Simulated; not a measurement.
**Equation of state of RbCl**

```xyz
2
Lattice="3.7420 0.0000 0.0000 0.0000 3.7420 0.0000 0.0000 0.0000 3.7420" Properties=species:S:1:pos:R:3 pbc="T T T"
Rb    0.0000    0.0000    0.0000
Cl    1.8710    1.8710    1.8710
```

The cell is COD entry 1011313, as deposited and not checked against the literature; nothing was relaxed.

Levels of theory: DFT, LDA, all-electron LAPW, scalar-relativistic; DFT, LDA, PAW with the program's default frozen-core files, scalar-relativistic.

For LAPW: a Γ-centred 7×7×7 k mesh, Fermi–Dirac smearing of 0.02 eV, basis error target 0.25 meV/atom, no spin polarisation. PAW takes a cutoff of 420 eV at this cell (files made with PBE, cores remade for this functional). The runs share mesh, smearing and spin set-up. Plane-wave (PAW) pressures include the program's estimate of the Pulay term.

The cell above is scaled evenly, with fractional coordinates and shape held.

Estimate the equilibrium volume and bulk modulus that full-potential LAPW gives for this fixed shape.

V0 = 27.11 Å³/atom, B0 = 27 GPa, B0′ = 5.0, from a third-order Birch–Murnaghan fit to these pressures:
| V/V(cell) | V (Å³/atom) | P, LAPW (GPa) | P, PAW (GPa) | gap on the k mesh, LAPW (eV) |
| --- | --- | --- | --- | --- |
| 0.9400 | 24.627 | 3.30 | 3.30 | 5.69 |
| 0.9600 | 25.151 | 2.44 | 2.44 | 5.57 |
| 0.9800 | 25.675 | 1.68 | 1.68 | 5.45 |
| 0.9900 | 25.937 | 1.33 | 1.33 | 5.39 |
| 1.0000 | 26.199 | 1.01 | 1.00 | 5.33 |
| 1.0100 | 26.461 | 0.70 | 0.70 | 5.27 |
| 1.0200 | 26.723 | 0.41 | 0.40 | 5.21 |
| 1.0400 | 27.247 | -0.13 | -0.13 | 5.10 |
| 1.0600 | 27.771 | -0.60 | -0.61 | 5.00 |

PAW's V0 lies 0.00 % from the all-electron value and its B0 0.0 %. Symmetry fixes shape and coordinates here, so this is the relaxed modulus.

Time and hardware: 18 timed runs behind this (inputs of 2 atoms) took 1.9 to 12 s of wall time each (median 6.6 s), on one thread of Arm Neoverse V1 or Intel Xeon Platinum 8375C (Ice Lake). Launch command: `dft run input.yaml --threads 1 --pin off --max-ram 3072MiB --backend cpu --events-out ev --progress --plain --runs-dir out`. The hosts were shared, and the program was a development build.
